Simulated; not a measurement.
**Mg: the effect of target pressure**

Crystal: Mg.

```
Mg
1.0
     0.00000    2.24426    2.24426
     2.24426    0.00000    2.24426
     2.24426    2.24426    0.00000
Mg
1
Direct
  0.00000 0.00000 0.00000
```

This isn't the form of Mg at room conditions, which is hcp.

Alike in all runs:

- Program: an electronic-structure code
- Task: relaxation of cell and atoms
- Functional: LDA
- Potentials or basis: all-electron LAPW, scalar-relativistic
- Basis error allowed: 0.001 eV/atom
- k mesh: 10 × 10 × 10
- Occupations: fermi-dirac, width 0.05 eV
- Spin: no spin polarisation

Each run relaxes the cell or the atoms first.

| target pressure | target pressure | relaxed volume (Å³/atom) |
| --- | --- | --- |
| 0 GPa | - | ? |
| 2 GPa | 2 GPa | 20.78 |
| 5 GPa | 5 GPa | 19.63 |
| 10 GPa | 10 GPa | 18.20 |
| 20 GPa | 20 GPa | 16.29 |
| 30 GPa | 30 GPa | 15.00 |

Task: What does the run with target pressure 0 GPa give?

Result: Relaxed volume 21.76 Å³/atom.

Worked out: In Murnaghan's law V^(-B') rises as a straight line in P. The other rows fit best with B' = 3.2, V0 = 21.70 Å³/atom and B0 = 43 GPa, which gives 21.70 Å³/atom at 0 GPa, against the run's 21.76.

Caveats: the volume moved by over 15 % (some runs).

Time and hardware: 6 timed runs behind this (LDA cell relaxation) took 2.9 to 4.8 s of wall time each (median 3.7 s), on one thread of Arm Neoverse V2. Launch command: `dft run input.yaml --threads 1 --pin off --max-ram 3072MiB --backend cpu --events-out ev --progress --plain --runs-dir out`. The hosts were shared, so the times are rough. The program was a development build.
